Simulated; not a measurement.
## Structure relaxation of BW

Level of theory: DFT PBE, scalar-relativistic, plane waves, PAW.

The start is a database structure of BW, space group Cmcm (No. 63).

Input of the last, converged step (default PAW datasets):

```yaml
crystal:
  lattice:
    - [1.58090606, -4.24111568, 0.0]
    - [1.58090606, 4.24111568, 0.0]
    - [0.0, 0.0, 3.0951265]
  atoms:
    - { symbol: B, position: [0.56102184, 0.43897816, 0.25] }
    - { symbol: B, position: [0.43897816, 0.56102184, 0.75] }
    - { symbol: W, position: [0.85538523, 0.14461477, 0.25] }
    - { symbol: W, position: [0.14461477, 0.85538523, 0.75] }
basis:
  ecutwfc: 420
kpoints:
  mp_grid: { grid: [16, 16, 16] }
hamiltonian:
  xc: pbe
scf:
  occupations: { method: gaussian, width: 0.1 }
output:
  forces: true
  stress: true
  eigenvalues: true
relax:
  adjacent_minimum: "off"
  f_tol: 0.01
  max_steps: 80
  cell: { stress_tol: 0.05 }
```

Launched as:

```bash
dft run input.yaml --threads 1 --pin off --max-ram 2560MiB --backend cpu --events-out ev --progress --plain --runs-dir out
```

Time: 2.3 min on 1 thread of Arm Neoverse V2, on a shared host, peak memory 0.73 GiB.

The program printed at the end:

```
SCF converged after 4 iterations
Free energy (F): -21082.917516 eV
Harris-Foulkes:  -21082.917516 eV  (|F-HF|=1.46e-11)
Internal energy: -21082.909378 eV  (E = F + TS)
E sigma→0 (E₀):  -21082.913447 eV
Entropy (-TS):   -0.008139 eV (-2.035 meV/atom)
Fermi energy:    21.502228 eV
--- Per-component energies (eV) ---
  E_band       = -132.847085
  E_kinetic    = 1005.035234
  E_local      = -1302.947381  (includes V_loc(G=0)·N_el)
  E_nonlocal   = 22.020194
  E_hartree    = 478.671619
  E_xc         = -601.352168
  E_vxc        = -558.170597  (∫ρ·V_xc dr)
  E_paw        = -17282.540433  (= ΣΔE_a)
  E_vpaw       = -256.127702  (= ΣTr[D̂ρ^β])
  E_aug_tail   = -0.000125  (compensation charges beyond the density's cutoff)
  E_ewald      = -3401.796318
  E_smearing   = -0.008139  (= −TS)
  E_closure    = 0.000000  (closes the sum)
  Σ components = -21082.917516   (vs F -21082.917516, Δ=0.00e0)
--- Forces (eV/Å), atoms counted from 1 ---
  atom   1  B      0.00000000     0.00012090     0.00000000
  atom   2  B      0.00000000    -0.00012090     0.00000000
  atom   3  W      0.00000000    -0.00202336     0.00000000
  atom   4  W      0.00000000     0.00202336     0.00000000
  max |Σ_I F_I| component: 0.00e0 eV/Å
--- Stress (GPa, compression-positive) ---
        0.012633       0.000000       0.000000
        0.000000       0.004596       0.000000
        0.000000       0.000000      -0.012133
  P = ⅓ Tr σ = 0.0017 GPa (0.017 kbar)
--- Relaxed structure (5 steps of the walk, 5 accepted, 1 SCFs on fresh bases) ---
  F+E_penalty+E_count = -21082.91751628 eV   max|allowed force component| = 2.023e-3 eV/Å   (the final SCF, on the basis selected at the relaxed cell)
  cell:  # Å, volume = 41.9645 Å³
    - [1.589686, -4.252664, 0.0]
    - [1.589686, 4.252664, 0.0]
    - [0.0, 0.0, 3.103698]
  atoms:
    - { symbol: B, position: [0.560934, 0.439066, 0.25] }
    - { symbol: B, position: [0.439066, 0.560934, 0.750000] }
    - { symbol: W, position: [0.855356, 0.144644, 0.25] }
    - { symbol: W, position: [0.144644, 0.855356, 0.750000] }
```

Total energies depend on the potentials used, so only differences within one code and one set of settings carry meaning.

The result has space group Cmcm (No. 63). B has 2 B at 1.87 Å; W is coordinated by 6 B at 2.33–2.36 Å and 1 B at 2.50 Å.

Against the elements it lies at -0.36 eV/atom. The zero of energy is the elements' standard structures at the same level; no fitted shifts are applied.

The k mesh leaves about 4 meV/atom of noise in metals. Spin–orbit coupling is left out.

Symmetry constrained the relaxation, so the result can be a saddle point.